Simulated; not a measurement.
Sn2Ir:

```
Ir Sn
1.0
     0.00000    3.16900    3.16900
     3.16900    0.00000    3.16900
     3.16900    3.16900    0.00000
Ir Sn
1 2
Direct
  0.00000 0.00000 0.00000
  0.75000 0.75000 0.75000
  0.25000 0.25000 0.25000
```

Base run:

- Program: an electronic-structure code
- Functional: LDA
- Potentials or basis: all-electron LAPW, scalar-relativistic
- Cutoff: 253 eV (chosen from the basis error)
- Basis error allowed: 0.002 eV/atom
- k mesh: 7 × 7 × 7
- Occupations: fermi-dirac, width 0.05 eV
- Spin: no spin polarisation

Its results: pressure -2.4 GPa.

The run is repeated on the same cell with these changes: functional from LDA to r2SCAN. What comes out?

Pressure 1.6 GPa.

Of two timed runs behind this (inputs of 3 atoms), the shorter took 16 s of wall time and the longer 19 s, on 2 threads of Arm Neoverse V1. The hosts were shared with other jobs. The program was a development build.
